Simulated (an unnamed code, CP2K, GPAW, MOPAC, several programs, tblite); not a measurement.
## K4BeAs2 (R-3m) from semi-empirical methods to plane-wave DFT

K4BeAs2 (started from an entry of an open crystallographic database), relaxed with r2SCAN in the unnamed code, was computed with several methods. Space group R-3m (No. 166), trigonal; a = 5.675 Å, c = 25.861 Å in the conventional setting, 34.35 Å³ an atom. K has 3 As at 3.42 Å and 3 Be at 3.46 Å; K has 4 As at 3.32–3.47 Å; Be has 2 As at 2.07 Å and 6 K at 3.46 Å; As has 1 Be at 2.07 Å and 7 K at 3.32–3.47 Å. Spin-unpolarised throughout; all numbers are computed.

```cif
data_structure
_symmetry_space_group_name_H-M 'R-3m:H'
_symmetry_Int_Tables_number 166
_cell_length_a 5.6749
_cell_length_b 5.6749
_cell_length_c 25.8614
_cell_angle_alpha 90.000
_cell_angle_beta 90.000
_cell_angle_gamma 120.000
_cell_volume 721.28
loop_
_atom_site_label
_atom_site_type_symbol
_atom_site_symmetry_multiplicity
_atom_site_Wyckoff_symbol
_atom_site_fract_x
_atom_site_fract_y
_atom_site_fract_z
_atom_site_occupancy
K1 K 6 c 0.33333 0.66667 0.04269 1
K2 K 6 c 0.00000 0.00000 0.20854 1
Be1 Be 3 a 0.00000 0.00000 0.00000 1
As1 As 6 c 0.00000 0.00000 0.08002 1
```

Gaps and times are for a single point on this cell; volume and bulk modulus come from each method's own relaxation or energy curve at fixed shape, which is too stiff where a cell has free coordinates or axes. Times are rough, from shared hosts (Arm Neoverse V2), and each method has its own mesh and cell size. A dagger marks a closed or tiny gap in a crystal that DFT finds insulating: a failure of the method or a wrong SCF state. A double dagger marks a value from a curve with shape and coordinates held. GFN1-xTB (tblite): levels, charges or heat of formation failed a check of plausibility, so no values are given. PM6 (MOPAC), PM7 (MOPAC), GFN1-xTB (tblite) treat a cluster of cells at its zone centre, which samples few k points: where these miss a band edge, the gap comes out too large for that reason alone. Gaps from k meshes are read at a limited set of points (mesh, symmetry points, PBE's band edges), so each method's own least gap may be somewhat smaller. xTB and the PM methods were fitted mostly to molecules, and can miss a solid's gap by electronvolts. Minimal bases can be far off for gaps. GLLB-SC's gap includes the derivative discontinuity. d marks a direct gap, i an indirect one (no mark: not told apart), a dash a value that wasn't computed or didn't pass its checks.

```csv
method,kind,gap (eV),own volume (Å³/atom),bulk modulus (GPa),atoms computed,processor time
"light PBE (260 eV, its own mesh)",light plane-wave,0.90 i,–,–,7,2.3 s
GFN1-xTB (tblite),tight binding,–,–,–,84,–
PM6 (MOPAC),semi-empirical,3.61,–,–,84,–
PM7 (MOPAC),semi-empirical,5.88,–,–,84,–
PBE,semilocal,0.93 i,35.09,19‡,7,17 s
r2SCAN,semilocal,1.32 i,34.35,21‡,7,40 s
PBE/SZV (CP2K),small basis,0.00†,–,–,7,–
PBE/DZVP (CP2K),small basis,1.02 i,–,–,7,–
GLLB-SC (GPAW),model potential,3.04,–,–,7,–
```

Against r2SCAN (1.32 eV) and with closed or daggered gaps left aside, the nearest gap at the points sampled is that of PBE/DZVP (CP2K) (-0.30 eV) and the farthest that of PM7 (MOPAC) (+4.56 eV). r2SCAN is only a yardstick of convenience: semilocal gaps usually lie below measured ones, which GLLB-SC and hybrids aim to mend.

Runs without a result: GFN2-xTB (tblite) (single point).

The runs are scalar-relativistic, without spin-orbit coupling.
